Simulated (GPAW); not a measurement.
Fe:

```
CELL_PARAMETERS angstrom
0.00000 1.94174 1.96511
1.49844 0.00000 1.96511
1.49844 1.94174 0.00000
ATOMIC_POSITIONS crystal
Fe 0.00000 0.00000 0.00000
```

```yaml
Program: GPAW 26.7.0
Task: relaxation of cell and atoms
Functional: PBEsol
Dispersion: D3(BJ)+ATM
Potentials_or_basis: PAW data sets generated in the run's folder for this functional
Cutoff: 600 eV
Basis: pw
k_mesh: 9 × 9 × 9
Occupations: fermi-dirac, width 0.05 eV
Spin: collinear spin, ferromagnetic start
Starting_moments: "[3.0] μB"
```

At the start: pressure -12.2 GPa; volume 11.44 Å³/atom.

Task: Where does the relaxation end?

Result: Over 8 steps the energy falls by 50.5 meV/atom and the volume is 10.76 Å³/atom (-5.9 %); space group Im-3m (No. 229, to 0.05 Å); moment 2.08 μB per cell.

Step by step:
| step | energy change (eV) | largest force (eV/Å) | pressure (GPa) | volume (Å³) |
| --- | --- | --- | --- | --- |
| 1 | 0.0000 | 0.0000 | -12.16 | 11.44 |
| 2 | -0.0274 | 0.0000 | -5.38 | 11.02 |
| 3 | -0.0382 | 0.0000 | 3.42 | 10.63 |
| 4 | -0.0420 | 0.0000 | 2.58 | 10.66 |
| 5 | -0.0499 | 0.0000 | -0.12 | 10.76 |
| 6 | -0.0505 | 0.0000 | -0.09 | 10.76 |
| 7 | -0.0505 | 0.0000 | -0.01 | 10.76 |
| 8 | -0.0505 | 0.0000 | 0.02 | 10.76 |

Final structure:
```xyz
1
Lattice="0.0000 1.9672 1.9666 1.3905 0.0000 1.9666 1.3905 1.9672 0.0000" Properties=species:S:1:pos:R:3 pbc="T T T"
Fe    0.0000    0.0000    0.0000
```

Caveat: each step starts from the last one's moments, so a moment once lost doesn't come back; the real-space grid changes only in steps as the cell moves; pairwise dispersion overbinds metals, which lowers pressure and volume.

The GPAW run behind this took 2.5 min of wall time on one thread of Arm Neoverse V2. The host was shared, so the time is rough.
